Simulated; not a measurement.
**Ga2Au: relaxing cell and atoms at 20 GPa**

Wanted: the geometry at rest of Ga2Au (a database structure at a slightly changed volume), relaxing cell and atoms at 20 GPa, and its electronic structure there.

Computed, not measured: unnamed code, DFT, r2SCAN, no spin polarisation, plane waves, PAW.

### Step 1. The cell

It takes space group Fm-3m (No. 225, cubic). The conventional cell has a = 6.133 Å, b = 6.133 Å, c = 6.133 Å, α = 90.00°, β = 90.00°, γ = 90.00°. Au (site symmetry m-3m) is surrounded by 8 Ga at 2.66 Å. Around Ga (site symmetry -43m) lie 4 Au at 2.66 Å.

Structure file:

```
Au Ga
1.0
     0.00000    3.06646    3.06646
     3.06646    0.00000    3.06646
     3.06646    3.06646    0.00000
Au Ga
1 2
Direct
  0.00000 0.00000 0.00000
  0.25000 0.25000 0.25000
  0.75000 0.75000 0.75000
```

It starts from an earlier solution of the starting cell (checkpoint.read).

### Step 2. The relaxation

Contents of input.yaml:

```yaml
crystal:
  lattice:
    - [0.0, 3.066462, 3.066462]
    - [3.066462, 0.0, 3.066462]
    - [3.066462, 3.066462, 0.0]
  atoms:
    - { symbol: Au, position: [0.0, 0.0, 0.0] }
    - { symbol: Ga, position: [0.25, 0.25, 0.25] }
    - { symbol: Ga, position: [0.75, 0.75, 0.75] }
  symmetry: { tolerance: 0.0003 }
kpoints:
  mp_grid: { grid: [10, 10, 10], shift: [0, 0, 0] }
magnetization:
  spin_polarized: false
scf:
  occupations: { method: fermi_dirac, width: 0.1312 }
  lower_state_search: "off"
hamiltonian:
  pseudopotentials: { kind: paw }
  xc: r2scan
basis:
  ecutwfc: 500
  fft_grid_basis: typed
relax:
  max_steps: 40
  cell: { p_target: 20.0 }
output:
  forces: true
  stress: true
  eigenvalues: true
  bader: true
  populations: true
  elf: true
  write_potential: true
  volumetric_format: npy
  dos:
    e_range: [-12, 8]
    de: 0.05
    projected: { site_lists: { Au: [Au], Ga: [Ga] } }
checkpoint:
  read: saved_state
```

The run is started by

```
$ dft run input.yaml --threads 2 --pin off --max-ram 2560MiB --backend cpu --events-out ev --progress --plain --runs-dir out
```

What it wrote (excerpt; [...] marks lines left out):

```text
Warning: RAYON_NUM_THREADS=2 ignored (pool sized by the plan → 2); use --threads N
[...]
Pseudopotentials: kind: paw
Pseudopotential: Au, paw, valence charge 19, recommended cutoff 500 eV (meta_gga), Au.paw
Pseudopotential: Ga, paw, valence charge 13, recommended cutoff 500 eV (meta_gga), Ga.paw
Functional definition: r2SCAN
[...]
scf.n_extra_bands: the run solves 31 bands and not the automatic 27, as the state that it takes up was solved on those
Crystal: 3 atoms, lattice volume = 57.669 Å³
Basis set: ecut = 500 eV, 1459 PW (Γ), exchange–correlation on 128×128×128 points (64 copies of the dense FFT grid, shifted against one another)
Bands: 31, of which v1, the nominal top of the filled ones, is band 23 counted from 1 (22 counted from 0)
Symmetry: 48 space group operations
Space group: Fm-3m (ITA 225), of the structure as read, at distance tolerance 1.2e-3 Å
k-points: 47 of 1000
[...]
SCF iter   1: F=-20744.741706 eV  HF=-20744.739647 eV  |F-HF|=2.06e-3  |Δ(HF+E_count)|=         —  Δρ=1.67e-3  dr2=4.00e-4  dr2_τ=2.80e-4  ethr=1.07e-6  ⟨swp⟩=2.9  Hψ=9115  notcnv=0
[...]
relax step   1: F+E_penalty+E_count = -20744.74185144 eV  Δ(F+E_penalty+E_count) = +0.000e0 eV  max|allowed force component| = 1.079e-17 eV/Å  Δτ_max = 0.0000 Å  P = -1.275 GPa  Ω = 57.669 Å³  (7 SCF iters, dr2 threshold 1.00e-7 eV, accepted)
[...]
relax step   2: F+E_penalty+E_count = -20744.44534883 eV  Δ(F+E_penalty+E_count) = +2.965e-1 eV  max|allowed force component| = 7.556e-17 eV/Å  Δτ_max = 0.0000 Å  P = +16.221 GPa  Ω = 49.829 Å³  energy of the carried Pulay correction = +3.518e-3 eV  (8 SCF iters, dr2 threshold 3.00e-7 eV, accepted)
[...]
relax step   3: F+E_penalty+E_count = -20744.27919205 eV  Δ(F+E_penalty+E_count) = +1.662e-1 eV  max|allowed force component| = 8.018e-17 eV/Å  Δτ_max = 0.0000 Å  P = +21.596 GPa  Ω = 48.410 Å³  energy of the carried Pulay correction = +4.211e-3 eV  (7 SCF iters, dr2 threshold 3.00e-7 eV, accepted)
[...]
SCF iter   5: F=-20744.332505 eV  HF=-20744.332505 eV  |F-HF|=7.48e-8  |Δ(HF+E_count)|=   5.32e-7  Δρ=2.65e-5  dr2=2.43e-7  dr2_τ=1.36e-8  ethr=6.67e-10  ⟨swp⟩=9.9  Hψ=12147  notcnv=0
[...]
```

### Step 3. More of the same log: semilocal partner

The log, continued:

```text
relax step   4: F+E_penalty+E_count = -20744.33250507 eV  Δ(F+E_penalty+E_count) = -5.331e-2 eV  max|allowed force component| = 1.565e-16 eV/Å  Δτ_max = 0.0000 Å  P = +19.937 GPa  Ω = 48.823 Å³  energy of the carried Pulay correction = +4.008e-3 eV  (5 SCF iters, dr2 threshold 3.00e-7 eV, accepted)
Crystal: 3 atoms, lattice volume = 48.807 Å³
iter 1 solved again at ethr=4.19e-9 eV; its pass at ethr=3.10e-3 eV (dr2=1.89e-6 eV) is discarded
SCF iter   1: F=-20744.330529 eV  HF=-20744.330526 eV  |F-HF|=2.59e-6  |Δ(HF+E_count)|=         —  Δρ=6.23e-5  dr2=2.15e-6  dr2_τ=3.11e-6  ethr=4.19e-9  ⟨swp⟩=2.0  Hψ=6499  notcnv=0
preconditioner: auto → Kerker (q_TF=auto, 2.692 Å⁻¹)  [metal: Δε(μ)=0.113 eV  Ē_g=19.085 eV  σ=0.131 eV  W_gap=0.21  n_scr=14 (ndim 8)  ℏωp=32.3 eV  f_vac=0.036  D(μ)=0.66/eV (n_scr^D=0)]
SCF iter   2: F=-20744.330530 eV  HF=-20744.330530 eV  |F-HF|=2.12e-8  |Δ(HF+E_count)|=   3.89e-6  Δρ=2.54e-5  dr2=2.11e-7  dr2_τ=5.80e-8  ethr=4.19e-9  ⟨swp⟩=2.0  Hψ=1821  notcnv=0
SCF iter   3: F=-20744.330530 eV  HF=-20744.330530 eV  |F-HF|=4.64e-9  |Δ(HF+E_count)|=   3.87e-8  Δρ=1.13e-5  dr2=3.95e-8  dr2_τ=2.77e-9  ethr=4.69e-10  ⟨swp⟩=2.5  Hψ=1803  notcnv=0
SCF iter   4: F=-20744.330530 eV  HF=-20744.330530 eV  |F-HF|=2.99e-9  |Δ(HF+E_count)|=   1.48e-8  Δρ=2.94e-6  dr2=5.62e-9  dr2_τ=1.25e-10  ethr=2.23e-11  ⟨swp⟩=8.0  Hψ=8177  notcnv=0
SCF 5 converged in 4 iterations: F = -20744.330530 eV  dr2 = 5.62e-9
relax step   5: F+E_penalty+E_count = -20744.33053030 eV  Δ(F+E_penalty+E_count) = +1.975e-3 eV  max|allowed force component| = 1.018e-16 eV/Å  Δτ_max = 0.0000 Å  P = +19.999 GPa  Ω = 48.807 Å³  energy of the carried Pulay correction = +4.016e-3 eV  (4 SCF iters, dr2 threshold 1.01e-8 eV, accepted)
Basis set: ecut = 500 eV, 1243 PW (Γ), exchange–correlation on 120×120×120 points (64 copies of the dense FFT grid, shifted against one another)
Initial wavefunctions: pseudopotential atomic-orbital guess (no wavefunctions were taken with the density)
iter 1 solved again at ethr=3.68e-8 eV; its pass at ethr=3.10e-3 eV (dr2=1.65e-5 eV) is discarded
SCF iter   1: F=-20744.327853 eV  HF=-20744.327841 eV  |F-HF|=1.22e-5  |Δ(HF+E_count)|=         —  Δρ=2.75e-4  dr2=8.04e-6  dr2_τ=3.23e-5  ethr=3.68e-8  ⟨swp⟩=3.4  Hψ=10350  notcnv=0
preconditioner: auto → Kerker (q_TF=auto, 2.692 Å⁻¹)  [metal: Δε(μ)=0.113 eV  Ē_g=19.085 eV  σ=0.131 eV  W_gap=0.21  n_scr=14 (ndim 8)  ℏωp=32.3 eV  f_vac=0.035  D(μ)=0.66/eV (n_scr^D=0)]
SCF iter   2: F=-20744.327851 eV  HF=-20744.327851 eV  |F-HF|=3.47e-7  |Δ(HF+E_count)|=   9.92e-6  Δρ=1.81e-4  dr2=5.42e-6  dr2_τ=1.04e-6  ethr=1.79e-8  ⟨swp⟩=2.0  Hψ=2478  notcnv=0
SCF iter   3: F=-20744.327855 eV  HF=-20744.327856 eV  |F-HF|=7.59e-7  |Δ(HF+E_count)|=   5.01e-6  Δρ=3.72e-5  dr2=2.41e-7  dr2_τ=7.21e-8  ethr=1.20e-8  ⟨swp⟩=2.0  Hψ=2437  notcnv=0
SCF iter   4: F=-20744.327851 eV  HF=-20744.327851 eV  |F-HF|=7.08e-9  |Δ(HF+E_count)|=   5.44e-6  Δρ=1.06e-5  dr2=4.85e-8  dr2_τ=1.27e-9  ethr=5.36e-10  ⟨swp⟩=2.0  Hψ=2317  notcnv=0
SCF iter   5: F=-20744.327851 eV  HF=-20744.327851 eV  |F-HF|=3.02e-9  |Δ(HF+E_count)|=   3.94e-8  Δρ=5.28e-6  dr2=7.15e-9  dr2_τ=2.55e-10  ethr=1.08e-10  ⟨swp⟩=2.0  Hψ=2304  notcnv=0
SCF iter   6: F=-20744.327851 eV  HF=-20744.327851 eV  |F-HF|=1.02e-10  |Δ(HF+E_count)|=   4.19e-9  Δρ=1.95e-6  dr2=2.03e-9  dr2_τ=5.71e-11  ethr=1.59e-11  ⟨swp⟩=2.1  Hψ=2362  notcnv=0
SCF iter   7: F=-20744.327851 eV  HF=-20744.327851 eV  |F-HF|=7.28e-12  |Δ(HF+E_count)|=  9.46e-11  Δρ=1.05e-6  dr2=5.38e-10  dr2_τ=2.84e-11  ethr=4.51e-12  ⟨swp⟩=2.0  Hψ=2426  notcnv=0
SCF iter   8: F=-20744.327851 eV  HF=-20744.327851 eV  |F-HF|=0.00e0  |Δ(HF+E_count)|=  3.64e-11  Δρ=2.71e-7  dr2=3.18e-11  dr2_τ=2.18e-12  ethr=1.19e-12  ⟨swp⟩=2.7  Hψ=2285  notcnv=0
SCF iter   9: F=-20744.327851 eV  HF=-20744.327851 eV  |F-HF|=1.46e-11  |Δ(HF+E_count)|=  7.28e-12  Δρ=1.27e-7  dr2=4.32e-12  dr2_τ=1.01e-13  ethr=1.00e-12  ⟨swp⟩=5.0  Hψ=5871  notcnv=0
SCF 6 converged in 9 iterations: F = -20744.327851 eV  dr2 = 4.32e-12
relax step   6: F+E_penalty+E_count = -20744.32785060 eV  Δ(F+E_penalty+E_count) = +2.680e-3 eV  max|allowed force component| = 8.866e-17 eV/Å  Δτ_max = 0.0000 Å  P = +19.953 GPa  Ω = 48.807 Å³  stress off target by 4.72e-2 GPa  SCF on the basis re-selected at this cell (its energy is not comparable with the rows above)  (9 SCF iters)
basis re-selected at this cell: Δ(F+E_penalty+E_count) = +2.680e-3 eV, ΔP = -0.046 GPa vs the last step (what re-selecting the basis moved, of the pressure what is left beyond the Pulay correction that the steps carried, after the strain that the cell walked since its last selection, with what the two solves' SCF thresholds leave and, on support functions, any second-order correction that the steps lacked; it is no measure of the basis error at this ecutwfc). The dense FFT grid was sized anew with the basis: this SCF ran on 30×30×30 points, the steps before it on 32×32×32, so part of this shift can come from that change (see relax.cell in the input reference). This SCF's stress stands 4.72e-2 GPa from its target on what of the cell is left free (relax.cell.stress_tol is 5.00e-2 GPa) and its largest allowed force component is 8.87e-17 eV/Å (relax.f_tol is 1.00e-2 eV/Å): within both
SCF converged after 9 iterations
Free energy (F): -20744.327851 eV
Harris-Foulkes:  -20744.327851 eV  (|F-HF|=1.46e-11)
Internal energy: -20744.289175 eV  (E = F + TS)
E sigma→0 (E₀):  -20744.308513 eV
Entropy (-TS):   -0.038676 eV (-12.892 meV/atom)
Fermi energy:    15.412101 eV
--- Per-component energies (eV) ---
  E_band       = -309.884855
  E_kinetic    = 841.371576
  E_local      = -5564.892399  (includes V_loc(G=0)·N_el)
  E_nonlocal   = 924.669815
  E_hartree    = 2557.622036
  E_xc         = -347.519170
  E_vxc        = -433.644291  (∫ρ·V_xc dr)
  E_paw        = -13736.060754  (= ΣΔE_a)
  E_vpaw       = -1220.826544  (= ΣTr[D̂ρ^β])
  E_aug_tail   = 0.000661  (compensation charges beyond the density's cutoff)
  E_vtau       = 28.192203  (kinetic-family band-sum trace: ∫τ·v_τ [+ j·A + Jᵃ·Aᵃ] dr)
  E_ewald      = -5417.998477
  E_core_change = -1.482463  (= ΣΔE_core)
  E_smearing   = -0.038676  (= −TS)
  E_closure    = -0.000000  (closes the sum)
  Σ components = -20744.327851   (vs F -20744.327851, Δ=0.00e0)
--- Forces (eV/Å), atoms counted from 1 ---
  atom   1  Au    -0.00000000    -0.00000000    -0.00000000
  atom   2  Ga     0.00000000     0.00000000     0.00000000
  atom   3  Ga    -0.00000000    -0.00000000    -0.00000000
  max |Σ_I F_I| component: 4.63e-17 eV/Å
--- Stress (GPa, compression-positive) ---
       19.952834       0.000000       0.000000
        0.000000      19.952834       0.000000
        0.000000       0.000000      19.952834
  P = ⅓ Tr σ = 19.9528 GPa (199.528 kbar)
--- Band table (eV; the first three rows and the last of 47) ---
  k-point 0: bands = ["-94.2866", "-45.1113", "-45.1113", "-45.1113", "-0.6685", "-0.6685", "-0.5340", "-0.5340", "-0.5340", "-0.3248", "-0.3248", "-0.3248", "-0.1500", "-0.1500", "2.5788", "7.8872", "7.8872", "7.8872", "9.3111", "9.3111", "15.7976", "19.7104", "19.7104", "19.7104", "19.9814", "19.9814", "19.9814", "21.6950", "21.6950", "21.6950", "23.1318"]
  k-point 1: bands = ["-94.2866", "-45.1115", "-45.1113", "-45.1113", "-0.6554", "-0.6554", "-0.5397", "-0.5291", "-0.5291", "-0.3297", "-0.3297", "-0.3232", "-0.1635", "-0.1635", "2.7345", "7.7803", "7.9416", "7.9416", "9.2906", "9.2906", "15.7121", "17.6922", "18.7525", "18.7525", "20.7367", "20.7367", "21.0652", "21.6474", "21.8017", "21.8017", "24.4385"]
  k-point 2: bands = ["-94.2866", "-45.1121", "-45.1114", "-45.1114", "-0.6178", "-0.6178", "-0.5469", "-0.5152", "-0.5152", "-0.3439", "-0.3439", "-0.3274", "-0.2014", "-0.2014", "3.1888", "7.5250", "8.0775", "8.0775", "9.2546", "9.2546", "14.2377", "17.1999", "17.7234", "17.7234", "20.4768", "20.6747", "20.6747", "22.3365", "22.8095", "22.8095", "27.2781"]
  k-point 46: bands = ["-94.2866", "-45.1131", "-45.1127", "-45.1122", "-0.5735", "-0.5577", "-0.5389", "-0.4739", "-0.4259", "-0.4117", "-0.4080", "-0.3256", "-0.3234", "-0.2502", "6.8782", "7.0309", "7.8804", "8.6351", "9.1394", "9.8050", "10.1266", "11.0457", "12.7614", "18.8049", "21.1705", "21.1934", "23.6887", "25.5050", "27.9111", "28.8057", "29.5370"]
--- Relaxed structure (5 steps of the walk, 5 accepted, 1 SCFs on fresh bases) ---
  F+E_penalty+E_count = -20744.32785060 eV   max|allowed force component| = 8.866e-17 eV/Å   (the final SCF, on the basis selected at the relaxed cell)
  cell:  # Å, volume = 48.8067 Å³
    - [-2.5476860164477955e-34, 2.900567970048778, 2.900567970048778]
    - [2.900567970048778, 1.2738430082238982e-35, 2.900567970048778]
    - [2.900567970048778, 2.900567970048778, 9.553822561679231e-34]
  atoms:
    - { symbol: Au, position: [3.6931386426448544e-34, -3.1414031383111384e-34, -2.8164679993952348e-34] }
    - { symbol: Ga, position: [0.24999999999999997, 0.24999999999999997, 0.24999999999999997] }
    - { symbol: Ga, position: [0.75, 0.75, 0.75] }
--- Löwdin populations: 3 sites ---
  site symbol       q [e]
     0     Au     18.1436
     1     Ga     13.3382
     2     Ga     13.3382
  spilling = 0.004000 (of n_electrons = 45.000000)
--- Bader charges: 3 sites ---
  site symbol  charge [e]  shift [e]
     0     Au     -1.3196     0.0003
     1     Ga      0.6598     0.0002
     2     Ga      0.6598     0.0002
  estimated error of the sums over rays = 5.1e-4 e
```

It took 88 s on 2 threads of an Arm CPU, shared host; peak memory 0.57 GiB.

Step by step:

| step | energy from step 1 (eV/cell) | largest force component (eV/Å) | pressure (GPa) | volume (Å³) |
| --- | --- | --- | --- | --- |
| 1 | 0.0000 | 0.0000 | -1.28 | 57.67 |
| 2 | 0.2965 | 0.0000 | 16.22 | 49.83 |
| 3 | 0.4627 | 0.0000 | 21.60 | 48.41 |
| 4 | 0.4093 | 0.0000 | 19.94 | 48.82 |
| 5 | 0.4113 | 0.0000 | 20.00 | 48.81 |
| 6 | 0.4140 | 0.0000 | 19.95 | 48.81 |

Step 1 is the start. Step 6 repeats the geometry before on a plane-wave basis chosen anew for that cell, so the energy can jump there without any move; the table keeps such jumps.

| input's cell | before | after | change |
| --- | --- | --- | --- |
| a (Å) | 4.337 | 4.102 | -5.4 % |
| b (Å) | 4.337 | 4.102 | -5.4 % |
| c (Å) | 4.337 | 4.102 | -5.4 % |
| volume (Å³/atom) | 19.22 | 16.27 | -15.4 % |

At a target of 20 GPa the walk lowers the enthalpy E + PV, so the energy alone may rise.

### Step 4. States by energy

Counts of states in windows (eV from the Fermi level; tetrahedra), total and projected:

| from | to | total | Au d | Ga s | Ga p |
| --- | --- | --- | --- | --- | --- |
| -8.0 | -7.0 | 2.65 | 2.06 | 0.07 | 0.47 |
| -7.0 | -6.0 | 4.21 | 3.76 | 0.03 | 0.31 |
| -6.0 | -5.0 | 2.06 | 1.51 | 0.11 | 0.28 |
| -5.0 | -4.0 | 0.69 | 0.22 | 0.12 | 0.25 |
| -4.0 | -3.0 | 0.80 | 0.20 | 0.16 | 0.37 |
| -3.0 | -2.0 | 0.92 | 0.16 | 0.14 | 0.55 |
| -2.0 | -1.0 | 0.98 | 0.13 | 0.13 | 0.64 |
| -1.0 | 0.0 | 0.86 | 0.09 | 0.12 | 0.58 |
| 0.0 | 1.0 | 0.63 | 0.05 | 0.11 | 0.41 |
| 1.0 | 2.0 | 0.64 | 0.08 | 0.23 | 0.27 |
| 2.0 | 3.0 | 1.27 | 0.10 | 0.48 | 0.58 |
| 3.0 | 4.0 | 0.55 | 0.04 | 0.15 | 0.26 |
| 4.0 | 5.0 | 1.42 | 0.07 | 0.27 | 0.72 |

### Step 5. How the electrons are shared

Gathered by element (positive charge: electrons given up): Löwdin charges also hold the electrons that the projection spills.

| element | atoms | Bader charge (e) | Bader volume (Å³) | Löwdin charge (e) |
| --- | --- | --- | --- | --- |
| Au | 1 | -1.32 | 22.1 | +0.86 |
| Ga | 2 | +0.66 | 13.4 | -0.34 |

The Löwdin projection spills 0.4 % of the electrons and depends on the orbitals chosen; where it disagrees with Bader's partition, neither is an observable.

### Step 6. Maps of the fields

Maps in the plane spanned by b and c at height 0.250 along a (axes of the input's cell), one cell: b runs left to right (12 points from zero), c bottom to top (12 points), 60° apart. These are the smooth PAW fields, not the true ones near the nuclei.

Valence density. Values in e/Å³, 12 rows by 12 columns:
```
 1.33  0.62  0.32  0.22  0.19  0.19  0.19  0.22  0.32  0.62  1.32  1.92
 1.32  0.74  0.36  0.19  0.13  0.11  0.11  0.13  0.19  0.36  0.75  1.32
 0.76  0.62  0.36  0.20  0.12  0.08  0.07  0.08  0.12  0.20  0.36  0.62
 0.43  0.43  0.32  0.19  0.12  0.08  0.06  0.06  0.08  0.12  0.19  0.32
 0.32  0.37  0.32  0.22  0.13  0.08  0.06  0.06  0.06  0.08  0.13  0.22
 0.34  0.51  0.51  0.34  0.19  0.11  0.07  0.06  0.06  0.07  0.11  0.19
 0.43  1.16  2.09  1.15  0.43  0.19  0.11  0.08  0.08  0.08  0.11  0.19
 0.43  2.09 14.80 14.80  2.09  0.43  0.19  0.13  0.12  0.12  0.13  0.19
 0.34  1.15 14.80 52.30 14.80  1.15  0.34  0.22  0.19  0.20  0.19  0.22
 0.32  0.51  2.10 14.80 14.80  2.09  0.51  0.32  0.32  0.36  0.36  0.32
 0.43  0.37  0.51  1.15  2.09  1.16  0.51  0.37  0.43  0.62  0.74  0.62
 0.76  0.43  0.32  0.34  0.43  0.43  0.34  0.32  0.43  0.76  1.32  1.33
```

ELF. Values, 12 rows by 12 columns:
```
0.39 0.32 0.34 0.35 0.29 0.25 0.29 0.35 0.34 0.32 0.39 0.41
0.39 0.34 0.30 0.30 0.26 0.22 0.22 0.26 0.30 0.30 0.34 0.39
0.33 0.32 0.30 0.29 0.23 0.16 0.13 0.16 0.23 0.29 0.30 0.32
0.34 0.34 0.34 0.30 0.23 0.14 0.10 0.10 0.14 0.23 0.30 0.34
0.39 0.39 0.39 0.35 0.26 0.16 0.10 0.08 0.10 0.16 0.26 0.35
0.27 0.27 0.27 0.27 0.29 0.22 0.13 0.10 0.10 0.13 0.22 0.29
0.25 0.20 0.14 0.20 0.25 0.25 0.22 0.16 0.14 0.16 0.22 0.25
0.25 0.14 0.03 0.03 0.14 0.25 0.29 0.26 0.23 0.23 0.26 0.29
0.27 0.20 0.03 0.39 0.03 0.20 0.27 0.35 0.30 0.29 0.30 0.35
0.39 0.27 0.14 0.03 0.03 0.14 0.27 0.39 0.34 0.30 0.30 0.34
0.34 0.39 0.27 0.20 0.14 0.20 0.27 0.39 0.34 0.32 0.34 0.32
0.33 0.34 0.39 0.27 0.25 0.25 0.27 0.39 0.34 0.33 0.39 0.39
```

Atoms within 0.2 Å of the plane, in fractions of b and c: Ga at (0.25, 0.25).

Along short contacts, where the density is least:

| contact | length (Å) | minimum at (fraction) | density (e/Å³) | ELF |
| --- | --- | --- | --- | --- |
| Ga2–Ga3 | 2.901 | 0.50 | 0.220 | 0.39 |

```
fraction  Ga2–Ga3
     0.2     2.29
     0.3    0.515
     0.4    0.265
     0.5     0.22
     0.6    0.265
     0.7    0.515
     0.8     2.29
```

(Smooth valence density in e/Å³ at fractions of each contact.)

### Step 7. Results

| quantity | value |
| --- | --- |
| moves | 4 |
| largest move | 0.00 Å |
| space group (0.01 Å), before / after | Fm-3m / Fm-3m |
| cell | a = 4.102 Å, b = 4.102 Å, c = 4.102 Å, α = 60.00°, β = 60.00°, γ = 60.00° |
| volume | 16.27 Å³/atom (-15.4 %) |
| pressure at the end | 19.95 GPa |
| character | metal |
| density of states, mean within 0.25 eV of the Fermi level | 0.8 per eV per cell |
| Bader charges | Au -1.32, Ga +0.66 e |

The volume shrank by 15.4 %, and the atoms end where they began within the cell. With 48 symmetry operations imposed, the end may be a saddle point towards distortions that break them. It is a metal; within 0.25 eV of the Fermi level the density of states averages 0.8 per eV per cell, mostly Ga p (67 %) and Ga s (16 %). Ga loses most charge (+0.66 e on average) and Au gains most (-1.32 e).
